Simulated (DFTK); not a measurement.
## KCl (Sylvite) under changes of volume

One of the cells (31.151 Å³/atom); the others are scaled copies at fixed shape and fractional positions:

```
CELL_PARAMETERS angstrom
0.00000 3.14647 3.14647
3.14647 0.00000 3.14647
3.14647 3.14647 0.00000
ATOMIC_POSITIONS crystal
K 0.00000 0.00000 0.00000
Cl 0.50000 0.50000 0.50000
```

```yaml
Program: DFTK 0.8.2
Functional: RPBE
Potentials_or_basis: dojo.nc.sr.pbe.v0_4_1.standard.upf (PBE)
Cutoff: 1007 eV
k_mesh: 5 × 5 × 5
Occupations: fermi-dirac, width 0.05 eV
Spin: no spin polarisation
```

```csv
volume (Å³/atom),energy over the lowest point (meV/atom),pressure (GPa),gap on the mesh (eV)
29.282,55.53,3.9,5.77
29.905,41.49,3.3,5.69
30.528,29.62,2.8,5.62
31.151,?,?,?
31.774,11.60,1.9,5.47
32.397,5.07,1.5,5.40
33.020,0.00,1.1,5.34
```

Q: What does the run at 31.151 Å³/atom give?

A: Energy over the lowest point 19.72 meV/atom; pressure 2.3 GPa; gap on the mesh 5.54 eV.

Worked out: A Birch-Murnaghan fit of order 3 (a polynomial in V^(-2/3)) to the other rows has no minimum within the range. It gives 19.72 meV/atom at 31.151 Å³/atom, against the run's 19.72, and -dE/dV = 2.3 GPa, against 2.3. A straight line through the other rows of the gap, of slope -3.6 eV per unit of ln V (its deformation potential), gives 5.54 eV, against the run's 5.54.

Energies are extrapolated to zero smearing.

Caveats: the minimum lies near or beyond the end of the volumes run; the potentials were made for another functional, which shifts forces and pressure.

Timing: 7 timed runs behind this (RPBE single point; inputs of 2 atoms) needed 23 to 34 s of wall time each (median 30 s), on one thread of Intel Xeon Platinum 8488C (Sapphire Rapids). Launch command: `julia --threads=1 run.jl`. The hosts were shared with other jobs, which can slow a run.
